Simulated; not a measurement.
Ag under changes of volume

One of the cells (18.154 Å³/atom); the others are scaled copies at fixed shape and fractional positions:

```
Ag
1.0
    -1.65565    1.65565    1.65565
     1.65565   -1.65565    1.65565
     1.65565    1.65565   -1.65565
Ag
1
Direct
  0.00000 0.00000 0.00000
```

This isn't the form of Ag at room conditions, which is fcc.

- Program: an electronic-structure code
- Functional: r2SCAN
- Potentials or basis: all-electron LAPW, scalar-relativistic
- Cutoff: 244 eV (chosen from the basis error)
- Basis error allowed: 0.001 eV/atom
- k mesh: 11 × 11 × 11
- Occupations: fermi-dirac, width 0.05 eV
- Spin: no spin polarisation

```csv
volume (Å³/atom),energy over the lowest point (meV/atom),pressure (GPa)
17.065,2.55,2.3
17.428,0.00,0.0
17.791,2.27,-2.0
18.154,8.76,-3.7
18.517,18.90,-5.2
18.880,32.19,-6.5
19.243,?,?
```

Q: What does the run at 19.243 Å³/atom give?

A: Energy over the lowest point 48.26 meV/atom; pressure -7.6 GPa.

Worked out: A Birch-Murnaghan fit of order 3 (a polynomial in V^(-2/3)) to the other rows has its minimum at 17.43 Å³/atom with B0 = V·E''(V) = 102 GPa and B' = 5.7. It gives 48.22 meV/atom at 19.243 Å³/atom, against the run's 48.26, and -dE/dV = -7.6 GPa, against -7.6.

Energies are extrapolated to zero smearing.

Timing: 7 timed runs behind this (r2SCAN single point) needed 4.8 to 5.4 s of wall time each (median 5.2 s), on one thread of Arm Neoverse V1. Launch command: `dft run input.yaml --threads 1 --pin off --max-ram 3072MiB --backend cpu --events-out ev --progress --plain --runs-dir out`. The hosts were shared, and the program was a development build.
